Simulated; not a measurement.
## PIr2 under changes of volume

One of the cells (14.131 Å³/atom); the others are scaled copies at fixed shape and fractional positions:

```
Ir P
1.0
     0.00000    2.76750    2.76750
     2.76750    0.00000    2.76750
     2.76750    2.76750    0.00000
Ir P
2 1
Direct
  0.75000 0.75000 0.75000
  0.25000 0.25000 0.25000
  0.00000 0.00000 0.00000
```

- Program: an electronic-structure code
- Functional: PBE
- Potentials or basis: built-in PAW
- Cutoff: 420 eV (not typed: the program's choice for these potentials)
- k mesh: 8 × 8 × 8
- Occupations: fermi-dirac, width 0.05 eV
- Spin: no spin polarisation

```csv
volume (Å³/atom),energy over the lowest point (meV/atom),pressure (GPa)
13.283,109.13,30.9
13.566,62.22,22.5
13.848,29.38,14.9
14.131,9.11,8.2
14.414,0.00,2.2
14.696,0.87,-3.1
14.979,?,?
```

What does the run at 14.979 Å³/atom give?

Energy over the lowest point 10.59 meV/atom; pressure -7.8 GPa.

Worked out: A Birch-Murnaghan fit of order 3 (a polynomial in V^(-2/3)) to the other rows has its minimum at 14.53 Å³/atom with B0 = V·E''(V) = 278 GPa and B' = 4.8. It gives 10.69 meV/atom at 14.979 Å³/atom, against the run's 10.59, and -dE/dV = -7.9 GPa, against -7.8.

Energies are extrapolated to zero smearing.

Time and hardware: 7 timed runs behind this (PBE single point; inputs of 3 atoms) took 2.5 to 4.2 s of wall time each (median 2.9 s), on one thread of Intel Xeon at 2.3 GHz. Launch command: `dft run input.yaml --threads 1 --pin off --max-ram 3584MiB --backend cpu --events-out ev --progress --plain --runs-dir out`. The hosts were shared with other jobs. The program was a development build.
